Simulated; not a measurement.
The system is TiRh.

```xyz
2
Lattice="2.9880 0.0000 0.0000 0.0000 2.9880 0.0000 0.0000 0.0000 3.3500" Properties=species:S:1:pos:R:3 pbc="T T T"
Rh    0.0000    0.0000    0.0000
Ti    1.4940    1.4940    1.6750
```

```yaml
Program: an electronic-structure code
Task: relaxation of cell and atoms
Functional: PBEsol
Potentials_or_basis: built-in PAW
Cutoff: "420 eV (not typed: the program's choice for these potentials)"
k_mesh: 9 × 9 × 8
Occupations: fermi-dirac, width 0.05 eV
Spin: no spin polarisation
```

At the start: volume 14.95 Å³/atom.

Task: How do energy, volume and symmetry change on relaxing?

Result: It ends after 6 steps and the volume is 14.44 Å³/atom (-3.4 %); space group P4/mmm (No. 123, to 0.05 Å).

Step by step:
```csv
step,energy change (eV),largest force (eV/Å),volume (Å³)
1,0.0000,0.0000,29.91
2,-0.0084,0.0000,27.96
3,-0.0286,0.0000,28.93
4,-0.0289,0.0000,28.89
5,-0.0289,0.0000,28.89
6,-0.0285,0.0000,28.89
```

Final structure:
```
CELL_PARAMETERS angstrom
2.92219 0.00000 0.00000
0.00000 2.92219 0.00000
0.00000 0.00000 3.38284
ATOMIC_POSITIONS crystal
Rh 0.00000 0.00000 0.00000
Ti 0.50000 0.50000 0.50000
```

Caveat: the plane-wave basis is chosen anew once the cell has moved, so the energies of steps on either side of that aren't comparable; the PAW data sets come from PBE, with cores solved anew for the run's functional, which leaves a small shift of forces and pressure.

Run time: the PBEsol cell relaxation behind this (2 atoms in its input) took 17 s of wall time on 2 threads of AMD EPYC (Zen 3), with a peak memory of 0.39 GiB. Command: `dft run input.yaml --threads 2 --pin off --max-ram 5632MiB --backend cpu --events-out ev --progress --plain --runs-dir out`. The host was shared, so the time is rough. The program was a development build.
